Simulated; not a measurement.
**Hf (hcp): from the first guess to the electronic structure**

What volume does Hf (hcp) take, and is it a metal or an insulator at this level? The pressure is brought towards zero step by step, and the electronic structure follows. The run doesn't test whether this is the element's stable form.

Program: an electronic-structure code. Level of theory: DFT PBE, scalar-relativistic, plane waves, PAW. These are calculated values, not measurements.

## (1) The structure to begin with

It takes space group P6_3/mmc (No. 194, hexagonal). The conventional cell has a = 3.200 Å, b = 3.200 Å, c = 5.062 Å, α = 90.00°, β = 90.00°, γ = 120.00°. Hf (site symmetry -6m2) is surrounded by 12 Hf at 3.13 to 3.20 Å.

Coordinates:

```
CELL_PARAMETERS angstrom
3.20000 0.00000 0.00000
-1.60000 2.77128 0.00000
0.00000 0.00000 5.06240
ATOMIC_POSITIONS crystal
Hf 0.33333 0.66667 0.75000
Hf 0.66667 0.33333 0.25000
```

## (2) Full relaxation

File input.yaml:

```yaml
crystal:
  lattice:
    - [3.2, 0.0, 0.0]
    - [-1.6, 2.7712812921, 0.0]
    - [0.0, 0.0, 5.0624]
  atoms:
    - { symbol: Hf, position: [0.3333333333, 0.6666666667, 0.75] }
    - { symbol: Hf, position: [0.6666666667, 0.3333333333, 0.25] }
basis:
  ecutwfc: 420
  ecutrho_ratio: 4
kpoints:
  mp_grid: { grid: [16, 16, 8] }
hamiltonian:
  xc: pbe
scf:
  occupations: { method: gaussian, width: 0.05 }
output:
  forces: true
  stress: true
  eigenvalues: true
relax:
  f_tol: 0.01
  max_steps: 60
  cell: { stress_tol: 0.04 }
```

The runs that follow: The electronic structure.

**Question.** What will these runs give? Wanted: space group; conventional cell; volume; pressure; gap; states at the Fermi level.

As calculated:

| quantity | value |
| --- | --- |
| space group | P6_3/mmc (No. 194) |
| conventional cell | a = 3.205 Å, b = 3.205 Å, c = 5.068 Å, α = 90.00°, β = 90.00°, γ = 120.00° |
| volume | 22.546 Å³/atom |
| pressure | 0.00 GPa |
| gap | none (metal) |
| states at the Fermi level | about 2 (mean within 0.5 eV; 1.4 at the level itself) per eV per cell |

From the first run shown, the volume went from 22.45 to 22.55 Å³/atom (+0.4 %) in one relaxation, where the pressure is zero within 0.01 GPa. Bands cross the Fermi level, so it is a metal at this level; the largest share of the states at the Fermi level is Hf 5d (94 % of the projected weight). A measured lattice constant a of Hf is 3.1975 Å (300 K; “Reinvestigation of high pressure polymorphism in Hafnium metal”, 2014, arxiv:1405.0345); the calculated 3.205 Å misses it by +0.2 %. The calculation is for 0 K without zero-point motion. Spin–orbit coupling is left out, though the cell holds Hf; in elements this heavy it can shift levels and gaps by tenths of an eV.

**Sources of the measured values.**

The Raman-active E2g phonon at Γ lies at 85 cm⁻¹ at room temperature and atmospheric pressure, measured on a plate cut from a single crystal of 99.8% purity [1]. The source finds it close to the TO mode energy from neutron scattering [1].

For metallic hafnium, XPS with Al Kα radiation places the 4f7/2 level at 14.35 ± 0.05 eV, referenced to Ag 3d5/2 at 368.27 eV; the same paper quotes an earlier 14.31 eV [4]. A Hf(0001) substrate beneath a HfTe₅ film, measured with synchrotron light, gives 14.29 eV for 4f7/2 and 15.96 eV for 4f5/2 [3], a splitting of 1.67 eV. A calculation without spin-orbit coupling yields a single 4f level, to be compared with the weighted mean of this doublet, about 0.7 eV deeper than 4f7/2.

The superconducting transition temperature at atmospheric pressure is 0.128 K, quoted from earlier work [1]. In evaporated films on silicon, resistance appears on heating at 87 mK (60 nm) and 140 mK (97 nm) for a 99.95% source, and at 111 mK (100 nm) for a 99.9% source [2]. A 100 nm film on sapphire from the latter source gives 125 mK, and a 115 nm film on silicon has a critical temperature of 166.5 mK [2].

Two earlier X-ray diffraction experiments put the onset of the α to ω transition on compression at 45.8 GPa and, at room temperature, above 50.6 GPa [1]. Nonhydrostatic stress has been proposed as affecting the lower value [1]. Both show wide hysteresis [1], so neither onset is an equilibrium pressure.

The room-temperature resistivities, 6.7 × 10⁻⁷ Ω m for the 60 nm film and 6.9 × 10⁻⁷ Ω m for the 115 nm film [2], are doubtful as values for hafnium itself, being about twice the usual bulk figure. The normal-state resistivity of the thicker film at 20 mK is still about half its room-temperature value [2], a sign of strong defect or impurity scattering.

Sources

[1] "Phonon mode softening and elastic properties of hafnium under pressure" (2018, arXiv:1802.07531)
[2] "Investigation of Hafnium Thin Films for Design of TES Microcalorimeters" (2023, doi:10.3390/ma17010222)
[3] "Spontaneous Formation of a Superconductor-Topological Insulator-Normal Metal Layered Heterostructure" (2020, arXiv:2004.02742)
[4] "Hafnium silicide formation on Si(001)" (2002, arXiv:cond-mat/0202360)

“Reinvestigation of high pressure polymorphism in Hafnium metal”, 2014, arxiv:1405.0345 reports, for a bulk crystal of Hf at 300 K: lattice constant a 3.1975 Å.

Wall times with 2 atoms in the input: PBE cell relaxation, 20 s; PBE single point, 22 s. They ran on 2 threads (processor not recorded). Each time covers all that its run computed. The program was a development build.
